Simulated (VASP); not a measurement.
A run of VASP 6.6.1 is set up as follows.

INCAR

```
SYSTEM = C
ALGO = Normal
AMIX = 0.2
EDIFF = 1E-7
ENCUT = 520
GGA = PE
ISIF = 2
ISMEAR = 0
LASPH = .TRUE.
LCHARG = .FALSE.
LREAL = .FALSE.
LWAVE = .FALSE.
NBANDS = 11
NELM = 100
PREC = Accurate
SIGMA = 0.02
```

KPOINTS

```
k-points
0
G
  14 14 14
  0 0 0
```

Contents of POSCAR:

```
C                                       
1.0
    0.0000000000      1.8387779603      1.8387779603
    1.8387779603      0.0000000000      1.8387779603
    1.8387779603      1.8387779603      0.0000000000
  C             
     2
Direct
     0.0000000000000000    0.0000000000000000    0.0000000000000000
     0.2500000000000000    0.2500000000000000    0.2500000000000000
```

Potentials or basis: VASP PAW PBE potentials, release 64 (C).

Run with:

```bash
$ cat potpaw_PBE.64/C/POTCAR > POTCAR
$ mpirun -np 1 vasp_std > vasp.out
```

**Question.** Predict the pressure.

**Answer.** -31.9 GPa.

**Question.** What does it give for the band gap on the k mesh?

**Answer.** 3.93 eV, indirect (least direct gap 5.34 eV).

Caveat: the pressure on the cell as given is tens of GPa. A k mesh can miss the band edges.

Cost: the PBE single point behind this (2 atoms in its input) took 12 s on one MPI rank of AMD EPYC 7R13 (Zen 3). The host was shared, so the time is rough.
